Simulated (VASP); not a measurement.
Wanted: the native input for a VASP 6.6.1 run.

- Task: relaxation of cell and atoms
- Functional: PBE
- Dispersion: TS
- Potentials or basis: VASP PAW PBE potentials, release 64 (As, Ga_d)
- Cutoff: 600 eV
- k mesh: 8 × 8 × 4
- Occupations: fermi-dirac, width 0.05 eV
- Spin: no spin polarisation
- Further INCAR settings: ALGO = Normal; EDIFF = 1e-06; IBRION = 2; EDIFFG = -0.01; NSW = 40; ISIF = 3

The structure of GaAs lies in POSCAR:

```
GaAs
1.0
    3.9935904432      0.0000000000      0.0000000000
   -1.9967952216      3.4585507761      0.0000000000
    0.0000000000      0.0000000000      6.5861091900
As Ga
2 2
Direct
    0.6666666667      0.3333333333      0.8740159000
    0.3333333333      0.6666666667      0.3740159000
    0.6666666667      0.3333333333      0.4999841000
    0.3333333333      0.6666666667      0.9999841000
```

Measurements of this composition are mostly on another form, of space group No. 216.

These files were run (other wordings do the same):

INCAR

```
SYSTEM = GaAs
PREC     = Accurate       ! precision mode
ENCUT    = 600            ! plane-wave cutoff, eV
EDIFF    = 1E-6           ! SCF threshold, eV
ISMEAR   = -1             ! smearing method
SIGMA    = 0.05           ! smearing width, eV
LREAL    = .False.        ! projectors in reciprocal space
LASPH    = .True.         ! aspherical terms in the spheres
NELM     = 100            ! most SCF steps
ALGO     = Normal         ! electronic algorithm
ISIF     = 3              ! what is computed and relaxed
LWAVE    = .False.        ! write WAVECAR
LCHARG   = .False.        ! write CHGCAR
GGA      = PE             ! functional
IVDW     = 2              ! dispersion correction
IBRION   = 2              ! ionic algorithm
NSW      = 40             ! ionic steps
EDIFFG   = -0.01          ! ionic threshold
```

KPOINTS

```
regular mesh
0
Gamma
  8 8 4
  0 0 0
```

Potentials or basis: VASP PAW PBE potentials, release 64 (As, Ga_d).

Run with:

```console
$ cat potpaw_PBE.64/As/POTCAR potpaw_PBE.64/Ga_d/POTCAR > POTCAR
$ mpirun -np 1 vasp_std > vasp.out
```

Results of the run:

| Property | Result |
| --- | --- |
| Relaxed volume | 23.41 Å³/atom |
| Relaxed cell | a = 4.028 Å, b = 4.028 Å, c = 6.665 Å, α = 90.00°, β = 90.00°, γ = 120.00° |
| Space group after relaxing (to 0.05 Å) | P6_3mc (No. 186) |
| Energy gained by relaxing | 4.5 meV/atom |
| Ionic steps | 6 |
| Pressure after relaxing | 0.0 GPa |
| Largest force after relaxing | 0.006 eV/Å |
| Band gap on the k mesh | 0.24 eV, direct |
| Hirshfeld charges | As -0.12; Ga +0.12 e |
| Dispersion energy per atom | -0.316 eV |

Wall time 3.5 min on 1 thread of Intel(R) Xeon(R) Platinum 8488C (Sapphire Rapids), on a shared host, peak memory 0.27 GiB.
